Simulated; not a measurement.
# LiHg: one input, then a changed one

The cell is the one relaxed in the Materials Project (mp-2012), not relaxed further here; entries there can be hypothetical. The listed cell was then made from it by scaling, straining or moving an atom.

First run: DFT, r2SCAN, PAW with the program's default frozen-core files, scalar-relativistic.

Command: `dft run input.yaml --threads 1 --pin off --max-ram 2048MiB --backend cpu --events-out ev --progress --plain --runs-dir out` The run took 3.7 s on 1 thread of Intel(R) Xeon(R) 6975P-C (Granite Rapids) (shared host), peak memory 0.49 GiB.

```yaml
crystal:
  lattice:
    - [3.3660803363, 0.0, 0.0]
    - [0.0, 3.3660803363, 0.0]
    - [0.0, 0.0, 3.3660803363]
  atoms:
    - { symbol: Li, position: [0.5, 0.5, 0.5] }
    - { symbol: Hg, position: [0.0, 0.0, 0.0] }
kpoints:
  mp_grid: { grid: [10, 10, 10] }
scf:
  occupations: { method: fermi_dirac, width: 0.05 }
hamiltonian:
  xc: r2scan
  pseudopotentials: { kind: paw }
output:
  forces: true
  stress: true
  eigenvalues: true
  efg: { contact_densities: true }
```

Result: converged; pressure -2.09 GPa; 6 SCF iterations.

No spin–orbit coupling, which matters for the heavy atoms here.

The input is then changed:

```diff
@@ -10,7 +10,7 @@
   mp_grid: { grid: [10, 10, 10] }
 scf:
-  occupations: { method: fermi_dirac, width: 0.05 }
+  occupations: { method: fermi_dirac, width: 0.025 }
 hamiltonian:
-  xc: r2scan
+  xc: pbe
   pseudopotentials: { kind: paw }
 output:
```

(1) Predict the outcome of the changed run.

Answers

(1) It converged; pressure -0.85 GPa; 6 SCF iterations.
